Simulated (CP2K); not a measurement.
**ThP in CP2K: the effect of dispersion**

Crystal: ThP.

```
CELL_PARAMETERS angstrom
4.11819 0.00000 0.00000
2.05909 3.56646 0.00000
2.05909 1.18882 3.36249
ATOMIC_POSITIONS crystal
Th 0.50000 0.50000 0.50000
P 0.00000 0.00000 0.00000
```

Alike in all runs:

```yaml
Program: CP2K 2026.2
Task: single point
Functional: PBE
Potentials_or_basis: GTH_POTENTIALS Th GTH-PBE-q12; POTENTIAL_UZH P GTH-PBE-q5; DZVP-MOLOPT-SR-GTH, DZVP-MOLOPT-PBE-GTH basis
Density_cutoff: 6123 eV
k_mesh: 8 × 8 × 8
Occupations: fermi-dirac, width 0.05 eV
Spin: no spin polarisation
```

```tsv
dispersion	pressure (GPa)
none	1.9
D3	?
D3(BJ)	-1.3
D4	-1.3
rVV10	1.2
D3(BJ)+ATM	-1.0
```

Task: What does the run with dispersion D3 give?

Result: Pressure -0.4 GPa.

Caveats: the basis of atomic orbitals isn't converged, which shifts pressures, moduli and gaps; pairwise dispersion overbinds metals, which lowers pressure and volume (some runs).

Run times: 6 timed runs behind this (inputs of 2 atoms) needed 1.8 to 2 min of wall time each (median 1.8 min), on 4 threads of Arm Neoverse V1. Among them: PBE single point, 1.8 min; PBE+D4 single point, 1.9 min. This isn't a like-for-like benchmark. The hosts were shared, so the times are rough.
